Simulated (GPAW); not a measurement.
Runs of GPAW 26.7.0 on Cu. The structure is cubic, space group Fm-3m (No. 225). Conventional cell: a = 3.615 Å, b = 3.615 Å, c = 3.615 Å, α = 90.00°, β = 90.00°, γ = 90.00°. Cu (site symmetry m-3m) has 12 Cu at 2.56 Å as nearest neighbours. 

```tsv
task	level	potentials or basis	cell	smearing	optimizer	fmax	max steps	convergence	gap on the mesh (eV)	pressure (GPa)	relaxed volume (Å³/atom)
relaxation of cell and atoms	PBEsol+D3(BJ)	PAW data sets generated in the run's folder for this functional, pw	relaxed	fermi-dirac 0.05 eV	BFGS	0.01 eV/Å	60	density=1e-05 forces=0.0001	none	-0.1	(a)
single point	PBE	GPAW PAW data sets (gpaw-data 1.2.1), pw	as given	gaussian 0.025 eV	-	-	-	-	none	3.1	-
single point	PBE	GPAW PAW data sets (gpaw-data 1.2.1), pw	as given	gaussian 0.026 eV	-	-	-	-	none	3.1	-
relaxation of cell and atoms	RPBE+D3(BJ)	the program's PAW data sets (release 1.2.1) made for this functional, pw	relaxed	fermi-dirac 0.05 eV	BFGS	0.02 eV/Å	60	density=1e-05 forces=0.0001	none	0.0	9.86
relaxation of cell and atoms	revPBE+D4	the program's PAW data sets (release 1.2.1) made for this functional, pw	relaxed	fermi-dirac 0.05 eV	LBFGS	0.01 eV/Å	100	density=1e-05 forces=0.0001	none	0.0	11.35
```

Alike in all rows: no spin polarisation; k mesh 13 × 13 × 13; cutoff (eV) 600.

Task: Fill in the values left out.

Result: (a) 10.94.

Caveats: with this Cu data set, volumes or pressures lay over 1.5 % or 2 GPa off other programs in two to four cells of ten; the real-space grid changes only in steps as the cell moves (some runs); pairwise dispersion overbinds metals, which lowers pressure and volume (some runs); the volume moved by over 15 % at a fixed basis, so the end points are rough (some runs); the volume moved by -17 % from the deposited cell, more than functionals usually miss (some runs).

A gap of «none» marks a metal or a gap under the smearing width.

Wall time of the runs: PBE single point (2 runs), 11 to 12 s each; PBEsol+D3(BJ) cell relaxation, 39 s; revPBE+D4 cell relaxation, 41 s; RPBE+D3(BJ) cell relaxation, 44 s. They ran on one thread of Arm Neoverse V1. This isn't a like-for-like benchmark. The hosts were shared with other jobs, which can slow a run.
